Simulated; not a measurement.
## Ti2O: eigenvalues along the path

```yaml
crystal:
  lattice:
    - [2.95782, 0.00000, 0.00000]
    - [-1.47891, 2.56154, 0.00000]
    - [0.00000, 0.00000, 4.77502]
  atoms:
    - { symbol: Ti, position: [0.66667, 0.33333, 0.27874] }
    - { symbol: Ti, position: [0.33333, 0.66667, 0.72126] }
    - { symbol: O, position: [0.00000, 0.00000, 0.00000] }
```

Atoms are numbered in the order listed.

The cell comes from COD entry 1532773, which wasn't checked; take it as a given geometry. The listed cell was then made from it by scaling, straining or moving an atom.

Level of theory: DFT, PBEsol, all-electron LAPW, scalar-relativistic.

Sampling and basis: a Γ-centred 13×13×7 k mesh, Fermi–Dirac smearing of 0.05 eV, basis error target 1 meV/atom, no spin polarisation.

Path points, in fractions of the reciprocal vectors: Γ (0.000, 0.000, 0.000), M (0.500, 0.000, 0.000), K (0.333, 0.333, 0.000), A (0.000, 0.000, 0.500), L (0.500, 0.000, 0.500), H (0.333, 0.333, 0.500). Levels in eV from the Fermi level; bands 16 to 25, counted from the lowest band of the run. The gap is zero.

```
# k(1/Å) point b16 b17 b18 b19 b20 b21 b22 b23 b24 b25
0.000 Γ -20.82 -7.46 -5.62 -5.62 -3.80 -0.45 0.32 0.40 0.40 0.87
0.245 - -20.77 -7.36 -6.05 -5.67 -3.44 -0.91 0.25 0.45 0.68 0.88
0.491 - -20.64 -7.13 -6.80 -5.79 -2.83 -1.40 -0.29 0.60 1.00 1.27
0.736 - -20.48 -7.49 -6.91 -5.96 -2.52 -1.54 -0.63 0.93 1.15 1.90
0.981 - -20.37 -7.94 -6.81 -6.09 -2.64 -1.44 -0.61 1.16 1.35 2.53
1.226 M -20.32 -8.10 -6.78 -6.15 -2.74 -1.40 -0.54 1.16 1.56 2.77
1.368 - -20.32 -8.06 -6.77 -6.23 -2.66 -1.40 -0.62 1.20 1.51 2.53
1.510 - -20.31 -7.95 -6.73 -6.44 -2.44 -1.41 -0.81 1.34 1.40 2.24
1.651 - -20.30 -7.79 -6.73 -6.68 -2.18 -1.41 -1.01 1.29 1.52 2.03
1.793 - -20.28 -7.57 -7.05 -6.64 -2.00 -1.34 -1.15 1.29 1.59 1.92
1.935 K -20.28 -7.33 -7.33 -6.63 -1.96 -1.25 -1.25 1.43 1.43 1.89
2.218 - -20.31 -7.66 -6.85 -6.63 -2.03 -1.45 -1.14 1.16 1.72 1.87
2.501 - -20.42 -7.55 -6.84 -6.26 -2.20 -1.65 -0.94 1.02 1.46 1.81
2.784 - -20.59 -7.05 -6.99 -5.90 -2.64 -1.53 -0.48 0.75 1.07 1.44
3.067 - -20.75 -7.33 -6.15 -5.69 -3.35 -1.00 0.15 0.60 0.67 0.85
3.351 Γ -20.82 -7.46 -5.62 -5.62 -3.80 -0.45 0.32 0.40 0.40 0.87
3.482 - -20.81 -7.52 -5.63 -5.63 -3.67 -0.57 0.40 0.40 0.46 0.83
3.614 - -20.80 -7.66 -5.66 -5.66 -3.33 -0.83 0.32 0.32 0.73 0.93
3.745 - -20.77 -7.81 -5.68 -5.68 -2.85 -1.10 0.19 0.19 1.01 1.23
3.877 - -20.76 -7.92 -5.70 -5.70 -2.34 -1.41 0.10 0.10 1.23 1.62
4.009 A -20.75 -7.96 -5.71 -5.71 -1.99 -1.68 0.06 0.06 1.32 1.85
4.254 - -20.71 -7.80 -5.97 -5.74 -1.88 -1.80 -0.18 0.23 1.35 1.58
4.499 - -20.61 -7.42 -6.61 -5.82 -2.13 -1.39 -0.68 0.64 0.99 1.44
4.745 - -20.48 -7.35 -7.04 -5.93 -2.08 -1.21 -0.93 0.39 0.84 1.77
4.990 - -20.38 -7.89 -6.85 -6.02 -1.75 -1.42 -0.77 -0.17 0.78 2.48
5.235 L -20.34 -8.09 -6.81 -6.05 -1.62 -1.42 -0.65 -0.46 0.74 2.78
5.377 - -20.33 -8.06 -6.80 -6.16 -1.54 -1.44 -0.71 -0.35 0.88 2.66
5.518 - -20.31 -7.96 -6.77 -6.43 -1.49 -1.34 -0.81 -0.05 1.19 2.36
5.660 - -20.29 -7.81 -6.78 -6.75 -1.55 -1.10 -0.87 0.37 1.47 2.05
5.802 - -20.27 -7.62 -7.12 -6.73 -1.60 -0.93 -0.88 0.87 1.51 1.76
5.943 H -20.27 -7.40 -7.40 -6.72 -1.61 -0.88 -0.88 1.33 1.33 1.57
6.226 - -20.30 -7.63 -6.91 -6.75 -1.62 -1.00 -0.95 0.98 1.03 1.61
6.510 - -20.42 -7.38 -6.91 -6.40 -1.89 -1.07 -1.05 0.76 0.99 1.16
6.793 - -20.57 -7.29 -6.76 -5.97 -2.12 -1.31 -0.78 0.57 1.23 1.25
7.076 - -20.70 -7.75 -6.05 -5.76 -1.91 -1.76 -0.25 0.28 1.37 1.46
7.359 A -20.75 -7.96 -5.71 -5.71 -1.99 -1.68 0.06 0.06 1.32 1.85
```

Time and hardware: the run behind this (3 atoms in its input) took 51 s of wall time on one thread of Arm Neoverse V2, with a peak memory of 0.61 GiB. Launch command: `dft run input.yaml --threads 1 --pin off --max-ram 4096MiB --backend cpu --events-out ev --progress --plain --runs-dir out`. The host was shared, and the program was a development build.
